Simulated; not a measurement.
CaSi2 under strains and displacements

The calculation used an electronic-structure code, DFT PBE, scalar-relativistic, plane waves, PAW.

Cutoff 420 eV; k points 12×12×8 on the computed 3-atom cell (Γ-centred); Gaussian smearing, width 0.10 eV; no spin polarisation.

Reference cell:

```
Ca Si
1.0
     3.85000    0.00000    0.00000
    -1.92500    3.33420    0.00000
     0.00000    0.00000    5.20000
Ca Si
1 2
Direct
  0.00000 0.00000 0.00000
  0.33333 0.66667 0.40000
  0.66667 0.33333 0.60000
```

Each variant moves atoms of this cell by the vectors given, if any (Å), and then applies a symmetric strain (tensor components, Cartesian axes). The reference cell isn't relaxed at this level. Energies are per atom at zero smearing, counted from the lowest variant. Pressure is positive in compression.

1. no strain; moves: Ca1 (0.049, 0.288, 0.235)
2. strain (xx yy zz yz xz xy, %) -0.50 -0.50 5.50 0.00 0.00 0.00; moves: Si2 (0.000, 0.000, -0.073); Si3 (0.000, 0.000, 0.073)
3. strain (xx yy zz yz xz xy, %) -1.85 1.57 -1.00 0.44 0.60 -1.72; moves: Ca1 (0.026, 0.125, -0.151); Si2 (0.021, -0.062, 0.020); Si3 (-0.048, -0.064, 0.131)
4. strain (xx yy zz yz xz xy, %) -2.09 1.61 3.22 -2.11 -0.58 0.61; moves: Ca1 (-0.113, 0.301, -0.075); Si2 (0.066, -0.235, -0.030); Si3 (0.047, -0.066, 0.105)

```csv
result,ΔE (meV/atom),P (GPa),largest force (eV/Å)
A,149.6,0.22,2.53
B,39.3,0.68,2.35
C,0.0,0.40,1.68
D,49.1,-3.31,2.02
```

(1) Which variant gave which result?

Results:

(1) A is 4, B is 3, C is 1, D is 2. The pressure falls as the cell grows: from the smallest volume to the largest the variants are 3, 1, 4, 2.

Run times: 4 timed runs behind this (PBE single point; inputs of 3 atoms) took 5.6 to 41 s of wall time each, on one thread (processor not recorded). The program was a development build.
